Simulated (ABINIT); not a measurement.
TlBr, 2 atoms in the cell. Symmetry: Pm-3m, No. 221, cubic system. Conventional cell: a = 3.980 Å, b = 3.980 Å, c = 3.980 Å, α = 90.00°, β = 90.00°, γ = 90.00°. Tl (site symmetry m-3m) has 8 Br at 3.45 Å as nearest neighbours. Around Br (site symmetry m-3m) lie 8 Tl at 3.45 Å. 

| Property | Result |
| --- | --- |
| Program | ABINIT 10.8.3 (patched build) |
| Task | band structure |
| Functional | r2SCAN |
| Potentials or basis | JTH PAW PBE v2.0 sp |
| Cutoff | 490 eV |
| k mesh | 7 × 7 × 7 |
| Occupations | fermi-dirac, width 0.05 eV |
| Spin | no spin polarisation |
| Fine-grid cutoff | 979.61 eV |

Potentials or basis: JTH PAW PBE v2.0 sp.

The run is started by

```sh
$ abinit run.abi > log 2>&1
```

Hardware: 1 thread of Intel(R) Xeon(R) Platinum 8259CL CPU @ 2.50GHz (Skylake/Cascade Lake), on a shared host.

Task: Estimate the wall time of this run.

Result: It took 2.7 min on 1 thread of Intel(R) Xeon(R) Platinum 8259CL CPU @ 2.50GHz (Skylake/Cascade Lake), with other jobs on the host, peak memory 0.13 GiB. Counts: scf iterations 8, mpi ranks 1, k points 20, bands 9, plane waves 1562.
